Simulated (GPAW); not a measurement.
# Te2Mo (P6_3/mmc) in GPAW: a series of runs

One crystal, Te2Mo, is run at these levels: revPBE, vdW-DF2, LDA+U; tasks: band structure, equation of state, phonons.

Program: GPAW 26.7.0. These are calculated values, not measurements. Logs are shortened: lines on timing, memory, paths and dates and some standing lists are left out, and cuts for length are marked. The log counts tension as positive stress, the text compression.

**The experiment to reproduce.**

“Broadband infrared study of pressure-tunable Fano resonance and metallization transition in 2H-MoTe2”, 2022, pmc:9569381 quotes, for a bulk crystal of Te2Mo at 300 K: band gap 0.88 ± 0.05 eV (indirect).

How close the calculation comes is told below.

**1. The crystal as given**

Symmetry: P6_3/mmc, No. 194, hexagonal system. Conventional cell: a = 3.518 Å, b = 3.518 Å, c = 13.974 Å, α = 90.00°, β = 90.00°, γ = 120.00°. Te (site symmetry 3m) is surrounded by 3 Mo at 2.72 Å. Mo (site symmetry -6m2) is surrounded by 6 Te at 2.72 Å.

**2. Band structure, revPBE, spin-orbit coupling, no magnetisation**

Input file run.py:

```python
import numpy as np
from ase import Atoms
from ase.dft.bandgap import bandgap
from ase.io import write
from ase.units import GPa
from gpaw import GPAW, PW
from gpaw.spinorbit import soc_eigenstates

atoms = Atoms(['Te', 'Te', 'Te', 'Te', 'Mo', 'Mo'],
              cell=[[3.5182, 0.0, 0.0],
                    [-1.7591, 3.0468505756, 0.0],
                    [0.0, 0.0, 13.9736]],
              scaled_positions=[[0.6666666667, 0.3333333333, 0.379],
                                [0.3333333333, 0.6666666667, 0.879],
                                [0.6666666667, 0.3333333333, 0.121],
                                [0.3333333333, 0.6666666667, 0.621],
                                [0.6666666667, 0.3333333333, 0.75],
                                [0.3333333333, 0.6666666667, 0.25]],
              pbc=True)

calc = GPAW(mode=PW(600),
            xc='revPBE',
            kpts={'size': (5, 5, 2), 'gamma': True},
            occupations={'name': 'fermi-dirac', 'width': 0.05},
            nbands=46,
            convergence={'density': 1e-05, 'energy': 1e-05},
            maxiter=150,
            txt='gpaw.txt')
atoms.calc = calc
energy = atoms.get_potential_energy()
forces = atoms.get_forces()
stress = atoms.get_stress()
calc.write('gs.gpw')
write('result.traj', atoms)
print(f'Energy: {energy:.6f} eV')
print('Forces (eV/A):')
print(forces.round(4))
print('Stress (GPa):', (stress / GPa).round(3))
print('Fermi level:', round(calc.get_fermi_level(), 4), 'eV')
print(f'Gap: {bandgap(calc)[0]:.4f} eV, direct: {bandgap(calc, direct=True)[0]:.4f} eV')

path = atoms.cell.bandpath('GMKGALHA,LM,KH', npoints=60, eps=1e-4)
bs_calc = calc.fixed_density(kpts=path, symmetry='off', nbands=73,
                             convergence={'bands': 'CBM+6.0', 'eigenstates': 1e-6}, txt='bands.txt')
bs = bs_calc.band_structure()
bs.write('bs.json')
print(f'Gap on the path: {bandgap(bs_calc)[0]:.4f} eV')

soc = soc_eigenstates(bs_calc, theta=90, phi=0)
np.savetxt('soc_bands.dat', soc.eigenvalues(), fmt='%.4f')
mesh = soc_eigenstates('gs.gpw', theta=90, phi=0)
np.savetxt('soc_mesh.dat', mesh.eigenvalues(), fmt='%.4f')
print('Fermi level with spin-orbit coupling:', round(mesh.fermi_level, 4), 'eV')
```

Potentials or basis: the program's PAW data sets (release 1.2.1) made for this functional, pw.

Started as:

```console
$ OMP_NUM_THREADS=1 python run.py
```

gpaw.txt:

```text
__  _  _
 | _ |_)|_||  |
 |__||  | ||/\| - 26.7.0

Input parameters:
  mode=PW(ecut=600.0),
  convergence={'density': 1e-05, 'energy': 1e-05},
  kpts=MonkhorstPack(size=(5, 5, 2), gamma=True),
  maxiter=150,
  nbands=46,
  occupations=Occupations(name='fermi-dirac', width=0.05),
  xc=XC(name='revPBE')

Diagonalizing LCAO Hamiltonian
Converting LCAO to pw mode

        Te

           Mo

        Te

           Te

        Mo

           Te

Atoms  # Å, Bohr magnetons
|   | symbol |         x |        y |         z |    initial magnetic moments |
|---|--------|-----------|----------|-----------|-----------------------------|
| 0 |     Te |  1.759100 | 1.015617 |  5.295994 | ( 0.0000,  0.0000,  0.0000) |
| 1 |     Te | -0.000000 | 2.031234 | 12.282794 | ( 0.0000,  0.0000,  0.0000) |
| 2 |     Te |  1.759100 | 1.015617 |  1.690806 | ( 0.0000,  0.0000,  0.0000) |
| 3 |     Te | -0.000000 | 2.031234 |  8.677606 | ( 0.0000,  0.0000,  0.0000) |
| 4 |     Mo |  1.759100 | 1.015617 | 10.480200 | ( 0.0000,  0.0000,  0.0000) |
| 5 |     Mo | -0.000000 | 2.031234 |  3.493400 | ( 0.0000,  0.0000,  0.0000) |

Unit cell  # Å
| periodic |         x |        y |         z |   lengths |     angles |
|----------|-----------|----------|-----------|-----------|------------|
|      yes |  3.518200 | 0.000000 |  0.000000 |  3.518200 |  90.000000 |
|      yes | -1.759100 | 3.046851 |  0.000000 |  3.518200 |  90.000000 |
|      yes |  0.000000 | 0.000000 | 13.973600 | 13.973600 | 120.000000 |

Number of symmetries: 12
Symmetry operations  # r_c * U_cc + t_c -> r_c
|    | kind |            matrix            |
|----|------|------------------------------|
|  0 |  σ   |  1, 1, 0,  0,-1, 0,  0, 0, 1 |
|  1 |  S6  |  1, 1, 0, -1, 0, 0,  0, 0,-1 |
|  2 |  E   |  1, 0, 0,  0, 1, 0,  0, 0, 1 |
|  3 |  C2  |  1, 0, 0, -1,-1, 0,  0, 0,-1 |
|  4 |  C2  |  0, 1, 0,  1, 0, 0,  0, 0,-1 |
|  5 |  C3  |  0, 1, 0, -1,-1, 0,  0, 0, 1 |
|  6 |  S6  |  0,-1, 0,  1, 1, 0,  0, 0,-1 |
|  7 |  σ   |  0,-1, 0, -1, 0, 0,  0, 0, 1 |
|  8 |  σ   | -1, 0, 0,  1, 1, 0,  0, 0, 1 |
|  9 |  i   | -1, 0, 0,  0,-1, 0,  0, 0,-1 |
| 10 |  C3  | -1,-1, 0,  1, 0, 0,  0, 0, 1 |
| 11 |  C2  | -1,-1, 0,  0, 1, 0,  0, 0,-1 |

BZ-sampling:
  Number of BZ points: 50
  Number of IBZ points: 10

  Monkhorst-Pack size: [5, 5, 2]
  Monkhorst-Pack shift: [0.0, 0.0, 0.25]

K-points  # in reciprocal-cell coordinates
|   |                                coordinates |     weight |
|---|--------------------------------------------|------------|
| 0 | (  0.00000000,   0.00000000,   0.00000000) | 0.02000000 |
| 1 | (  0.00000000,   0.00000000,   0.50000000) | 0.02000000 |
| 2 | (  0.20000000,   0.00000000,   0.00000000) | 0.12000000 |
| 3 | (  0.20000000,   0.00000000,   0.50000000) | 0.12000000 |
| 4 | (  0.40000000,  -0.20000000,   0.00000000) | 0.12000000 |
| 5 | (  0.40000000,  -0.20000000,   0.50000000) | 0.12000000 |
| 6 | (  0.40000000,   0.00000000,   0.00000000) | 0.12000000 |
| 7 | (  0.40000000,   0.00000000,   0.50000000) | 0.12000000 |
| 8 | (  0.40000000,   0.40000000,   0.00000000) | 0.12000000 |
| 9 | (  0.40000000,   0.40000000,   0.50000000) | 0.12000000 |

Plane wave coefficients: 5024
Cutoff: 600.0 eV

Spin-components: 1 (collinear spins)
Bands:           46
Projectors:      32
Spin-degeneracy: 2
Datatype:        complex128

Parallelization:
  kpt:    1
  domain: 1
  band:   1

Density:
  Valence electrons: 52.0
  Components: 1
  Grid points: [20 20 80]
  Charge: 0.0  # |e|

Potential:
  Grid points: [20 20 80]

species:
  Te:
    name:    Tellurium
    Z:       52.0
    valence: 6
    core:    46
    charge:  0.0  # [|e|]
    compensation charges:
      type: gauss
      rc: 0.36  # [Å]
      lmax: 2
    cutoffs:
      filter: 2.09  # [Å]
      core: 3.17  # [Å]
    projectors
    | kind |    occ | energy [eV] | rcut [Å] |
    |------|--------|-------------|----------|
    |   5s |  2.000 |     -15.027 |    1.180 |
    |   5p |  4.000 |      -5.913 |    1.196 |
    |    s |        |      12.185 |    1.180 |
    |    p |        |      21.299 |    1.196 |
    |    d |        |       0.000 |    1.238 |

    Using partial waves for Te as LCAO basis

  Mo:
    name:    Molybdenum
    Z:       42.0
    valence: 14
    core:    28
    charge:  0.0  # [|e|]
    compensation charges:
      type: gauss
      rc: 0.38  # [Å]
      lmax: 2
    cutoffs:
      filter: 2.16  # [Å]
      core: 1.42  # [Å]
    projectors
    | kind |    occ | energy [eV] | rcut [Å] |
    |------|--------|-------------|----------|
    |   4s |  2.000 |     -64.252 |    1.238 |
    |   5s |  1.000 |      -3.999 |    1.238 |
    |   4p |  6.000 |     -38.444 |    1.296 |
    |   5p |  0.000 |      -1.008 |    1.296 |
    |   4d |  5.000 |      -3.700 |    1.296 |
    |    d |        |      23.512 |    1.296 |

    Using partial waves for Mo as LCAO basis

Reference energy: -959468.223304  # eV

eigensolver:
  PPCG
  Converge bands: occupied
  niter=2

density mixing:
  MSR1-Mixer
  Pratt-step length: 0.05
  Maximum mixing coefficient: 0.75
  Old densities: 10
  SVD Regularization: 0.005
  Good broyden scale: 1.0
  Trust region scale: 1.0
  Backstep threshold: 4.0
  History deletion threshold: 6.0
  Fourier metric: weight=20.0, sigma=0.015

occupation numbers:
  Fermi-Dirac:
    width: 0.0500  # eV

poisson solver:
  ecut: 4800.0  # eV

xc functional:
  name: revPBE with 2 nearest neighbor stencil

convergence criteria:
- Maximum integral of absolute [dens]ity change: 1e-05 electrons / valence electron
- Maximum [total energy] change in last 3 cyles: 1e-05 eV / valence electron
- Maximum integral of absolute [eigenst]ate change: 4e-08 eV^2 / valence electron
maximum number of iterations: 150

SCF iterations
|iter     | |      energy | eigst |  dens |
|---------|-|-------------|-------|-------|
|iter:   1| |  -35.951178 | +0.49 |       |
|iter:   2| |  -35.753613 | -1.41 | -1.09 |
|iter:   3| |  -35.056443 | -1.46 | -1.12 |
|iter:   4| |  -34.782388 | -1.74 | -1.36 |
|iter:   5| |  -34.735691 | -2.54 | -1.78 |
|iter:   6| |  -34.748935 | -3.24 | -2.10 |
|iter:   7| |  -34.737574 | -3.94 | -2.32 |
|iter:   8| |  -34.737538 | -5.08 | -2.97 |
|iter:   9| |  -34.737552c| -5.98 | -3.45 |
|iter:  10| |  -34.737552c| -7.21 | -4.19 |
|iter:  11| |  -34.737552c| -7.91c| -4.89 |
|iter:  12| |  -34.737552c| -8.25c| -5.30c|

Converged in 12 steps
Energy contributions relative to reference atoms: (reference = -959468.223304)

Energy contributions:
  Kinetic:          19.976813
  Coulomb:         -26.559777
  Zero:             -0.219002
  External:          0.000000
  Xc:              -27.935548
  Entropy:          -0.000076
  Spinorbit:         0.000000
  ----------------------------
  Free energy:     -34.737590
  Extrapolated:    -34.737552

dipole moment: (-0.000099, -0.000171, -0.000786)  # |e|*Ang

Fermi level: 8.526
Eigenvalues  # (at kpt = [0.000, 0.000, 0.000])
| band index |      eig [eV] | occ [0-2] |
|------------|---------------|-----------|
|          0 |       -52.664 |     2.000 |
|        ... |               |           |
|         18 |         6.397 |     2.000 |
|         19 |         7.158 |     2.000 |
|         20 |         7.161 |     2.000 |
|         21 |         7.161 |     2.000 |
|         22 |         7.196 |     2.000 |
|         23 |         7.196 |     2.000 |
[... 8 lines left out ...]
|         32 |        11.585 |     0.000 |
|         33 |        11.585 |     0.000 |
|        ... |               |           |
|         45 |        19.249 |     0.000 |

Gap: 0.721 eV
Transition (v -> c):
  (s=0, k=0, n=25, [0.00, 0.00, 0.00]) -> (s=0, k=4, n=26, [0.40, -0.20, 0.00])
Direct/indirect transitions are different
Direct gap: 1.291 eV
Transition at: (s=0, k=4, n=25, [0.40, -0.20, 0.00])

Forces  # eV/Ang
|        x |        y |        z |
|----------|----------|----------|
|  0.00000 | -0.00000 |  0.17597 |  # Te   0
| -0.00000 |  0.00000 |  0.17588 |  # Te   1
|  0.00000 | -0.00000 | -0.17588 |  # Te   2
|  0.00000 |  0.00000 | -0.17597 |  # Te   3
|  0.00000 | -0.00000 |  0.00003 |  # Mo   4
| -0.00000 |  0.00000 | -0.00003 |  # Mo   5

Stress tensor  # eV/Ang^3
|         x |         y |         z |
|-----------|-----------|-----------|
| -0.022578 |  0.000000 |  0.000000 |
|  0.000000 | -0.022578 |  0.000000 |
|  0.000000 |  0.000000 | -0.025962 |

# Writing to gs.gpw (mode='')
```

stdout:

```text
Energy: -34.737552 eV
Forces (eV/A):
[[ 0.     -0.      0.176 ]
 [-0.      0.      0.1759]
 [ 0.     -0.     -0.1759]
 [ 0.      0.     -0.176 ]
 [ 0.     -0.      0.    ]
 [-0.      0.     -0.    ]]
Stress (GPa): [-3.617 -3.617 -4.16   0.     0.     0.   ]
Fermi level: 8.5263 eV
Gap: 0.7209 eV, direct: 1.2913 eV
Gap on the path: 0.7473 eV
Fermi level with spin-orbit coupling: 8.5444 eV
```

Wall time 4.3 min (1 thread of Arm Neoverse V1, shared host); peak memory 0.77 GiB.

Results:

| Item | Value |
| --- | --- |
| Free energy | -34.7376 eV |
| Pressure | 3.8 GPa |
| Largest force | 0.176 eV/Å |
| Band gap on the k mesh | 0.71 eV, indirect (least direct gap 1.22 eV) |
| Band gap along the path | 0.73 eV, indirect (least direct gap 0.95 eV) |

Forces on the atoms (eV/Å):
```
Te   0.000  0.000  0.176
Te   0.000  0.000  0.176
Te   0.000  0.000 -0.176
Te   0.000  0.000 -0.176
Mo   0.000  0.000  0.000
Mo   0.000  0.000  0.000
```

Stress tensor (GPa, compression positive):
```
3.62 0.00 0.00
0.00 3.62 0.00
0.00 0.00 4.16
```

Levels at the corners of the path, in eV from the valence-band top:
```csv
point,band 50,band 51,band 52,band 53,band 54,band 55
Γ,-0.37,0.00,0.00,2.52,2.52,2.65
M,-0.57,-0.32,-0.32,1.22,1.22,1.28
K,-0.36,-0.03,-0.03,0.92,0.92,0.95
Γ,-0.37,0.00,0.00,2.52,2.52,2.65
A,-0.09,-0.09,-0.09,2.56,2.56,2.56
L,-0.45,-0.45,-0.45,1.24,1.24,1.24
H,-0.33,-0.11,-0.11,0.92,0.92,0.96
A,-0.09,-0.09,-0.09,2.56,2.56,2.56
L,-0.45,-0.45,-0.45,1.24,1.24,1.24
M,-0.57,-0.32,-0.32,1.22,1.22,1.28
K,-0.36,-0.03,-0.03,0.92,0.92,0.95
H,-0.33,-0.11,-0.11,0.92,0.92,0.96
```

Caveat: the k mesh is coarse; spin-orbit coupling was added after a scalar SCF, so levels and gaps hold it while energy, forces, pressure and moments don't; this program's spin-orbit splittings come out too wide for heavy elements; this functional lacks dispersion, which binds the layers, so the pressure and a relaxed spacing across them are unreliable.

**3. Equation of state, vdW-DF2**

Input file run.py:

```python
from ase.eos import EquationOfState
from ase.io import Trajectory, read
from ase.units import GPa
from gpaw import GPAW, PW

atoms = read('Te2Mo.xyz')

traj = Trajectory('eos.traj', 'w')
volumes, energies = [], []
for x in [0.94, 0.96, 0.98, 1.0, 1.02, 1.04, 1.06]:
    a = atoms.copy()
    a.set_cell(atoms.cell * x**(1 / 3), scale_atoms=True)
    calc = GPAW(mode=PW(600),
                xc={'name': 'vdW-DF2', 'backend': 'libvdwxc'},
                kpts={'size': (5, 5, 2), 'gamma': True},
                occupations={'name': 'fermi-dirac', 'width': 0.05},
                nbands=46,
                convergence={'density': 1e-05, 'energy': 1e-05},
                maxiter=150,
                txt=f'eos-{x:.2f}.txt')
    a.calc = calc
    energies.append(a.get_potential_energy(force_consistent=True))
    volumes.append(a.get_volume())
    calc.write(f'eos-{x:.2f}.gpw')
    traj.write(a)
    print(f'{x:.2f} {volumes[-1]:10.4f} A^3 {energies[-1]:14.6f} eV', flush=True)

v0, e0, B = EquationOfState(volumes, energies, eos='birchmurnaghan').fit()
print(f'V0 = {v0:.4f} A^3, E0 = {e0:.6f} eV, B0 = {B / GPa:.2f} GPa')
```

Input file Te2Mo.xyz:

```xyz
6
Lattice="3.5182000000 0.0000000000 0.0000000000 -1.7591000000 3.0468505756 0.0000000000 0.0000000000 0.0000000000 13.9736000000" Properties=species:S:1:pos:R:3 pbc="T T T"
Te     1.7591000002      1.0156168584      5.2959944000
Te    -0.0000000002      2.0312337172     12.2827944000
Te     1.7591000002      1.0156168584      1.6908056000
Te    -0.0000000002      2.0312337172      8.6776056000
Mo     1.7591000002      1.0156168584     10.4802000000
Mo    -0.0000000002      2.0312337172      3.4934000000
```

Potentials or basis: GPAW PAW data sets (gpaw-data 1.2.1), pw.

Started as:

```console
$ OMP_NUM_THREADS=1 python run.py
```

It took 6.8 min on 1 thread of Arm Neoverse V1, shared host; peak memory 0.45 GiB.

The run converged. Its results:

```yaml
Equilibrium_volume: "28.21 Å³/atom (rough: see the caveat)"
Bulk_modulus_at_fixed_shape_and_positions: 75 GPa (rough)
```

Energy against volume, from the lowest point:
| volume (Å³/atom) | energy (meV/atom) |
| --- | --- |
| 23.467 | 228.18 |
| 23.966 | 169.65 |
| 24.466 | 120.37 |
| 24.965 | 79.52 |
| 25.464 | 46.29 |
| 25.963 | 20.01 |
| 26.463 | 0.00 |

Caveat: the k mesh is coarse (spacing up to 0.41 Å⁻¹), so the values aren't converged; the minimum lies near or beyond the end of the volumes run; the cell was scaled at fixed shape and fractional positions, which overstates the stiffness of a crystal with free parameters, most of all of layers and chains; the PAW data sets were made with another functional, which shifts forces and pressure a little. The run has no spin-orbit coupling, so splittings on Te are missing.

(Part 1 of 2 ends here.)
